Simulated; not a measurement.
# SnSb: a relaxation

The task is a relaxation on SnSb. The structure is shown as the input types it.

Program: an electronic-structure code. Level of theory: DFT, PBE, PAW with the program's default frozen-core files, scalar-relativistic. These are calculated values, not measurements.

### Step 1. The starting structure

Symmetry: Fm-3m, No. 225, cubic system. Conventional cell: a = 6.130 Å, b = 6.130 Å, c = 6.130 Å, α = 90.00°, β = 90.00°, γ = 90.00°. Sn (site symmetry m-3m) is surrounded by 6 Sb at 3.06 Å. Around Sb (site symmetry m-3m) lie 6 Sn at 3.06 Å.

Structure file:

```cif
data_structure
_symmetry_space_group_name_H-M 'P 1'
_symmetry_Int_Tables_number 1
_cell_length_a 4.3346
_cell_length_b 4.3346
_cell_length_c 4.3346
_cell_angle_alpha 60.000
_cell_angle_beta 60.000
_cell_angle_gamma 60.000
_cell_volume 57.59
loop_
_atom_site_label
_atom_site_type_symbol
_atom_site_fract_x
_atom_site_fract_y
_atom_site_fract_z
_atom_site_occupancy
Sn1 Sn 0.00000 0.00000 0.00000 1
Sb1 Sb 0.50000 0.50000 0.50000 1
```

### Step 2. The calculation

Contents of input.yaml:

```yaml
crystal:
  lattice:
    - [0.0, 3.065, 3.065]
    - [3.065, 0.0, 3.065]
    - [3.065, 3.065, 0.0]
  atoms:
    - { symbol: Sn, position: [0.0, 0.0, 0.0] }
    - { symbol: Sb, position: [0.5, 0.5, 0.5] }
kpoints:
  mp_grid: { grid: [12, 12, 12] }
scf:
  occupations: { method: fermi_dirac, width: 0.05 }
  max_iter: 80
hamiltonian:
  xc: pbe
  pseudopotentials: { kind: paw }
output:
  forces: true
  stress: true
relax:
  f_tol: 0.005
  max_steps: 50
  cell: {}
basis:
  ecutwfc: "400 K"
```

The run is started by

```sh
> dft run input.yaml --threads 1 --pin off --max-ram 2048MiB --backend cpu --events-out ev --progress --plain --runs-dir out
```

**Question.** How will this run end, and is anything wrong with its input?

The program refused the input before any cycle. Its message: «inconsistent input (basis.ecutwfc, kpoints): the smallest per-k basis holds n_pw = 0 plane waves (k-point 1, counted from 0 among those solved) but the deck needs at least 16 band(s) per channel ...»

The suspect setting: basis.ecutwfc is 400 K. A slip in the unit of the value. At this value the smallest basis holds 0 plane waves, fewer than the 16 bands to be solved.

What to do: delete basis.ecutwfc (the default then holds).
